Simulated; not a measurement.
Space group P6_3/mmc (No. 194). a = 4.145 Å, b = 4.145 Å, c = 5.684 Å, α = 90.00°, β = 90.00°, γ = 120.00°
```csv
atom,site,symmetry,x,y,z
Sb,2c,-6m2,0.3333,0.6667,0.2500
Pd,2a,-3m.,0.0000,0.0000,0.0000
```

Equation of state of this SbPd structure (not necessarily the ground state), with shape and atoms relaxed at each volume where symmetry leaves them free. It has no gap at any of these volumes. The calculation used DFT PBE, scalar-relativistic, plane waves, PAW.

Settings: cutoff 420 eV, Γ-centred mesh 12×12×8 on the computed 4-atom cell, Gaussian smearing of 0.10 eV; no spin polarisation.

```tsv
V (Å³/atom)	E − E(largest V) (meV/atom)	P (GPa)
18.609	70.34	18.35
19.243	9.84	12.42
19.878	-29.23	7.49
20.512	-50.43	3.38
21.147	-56.76	-0.03
21.781	-50.76	-2.87
22.415	-34.54	-5.23
23.261	0.00	-7.76
```

Problem. Fit a third-order Birch–Murnaghan equation to E(V).

Solution. V0 = 21.14 Å³/atom, B0 = 104 GPa, B0' = 5.2.

Spin-orbit coupling is left out, which matters for the bands of heavy elements.

Cost: 8 runs of about 4.2 core-minutes in all, on Intel Xeon Platinum 8375C (Ice Lake) (shared hosts).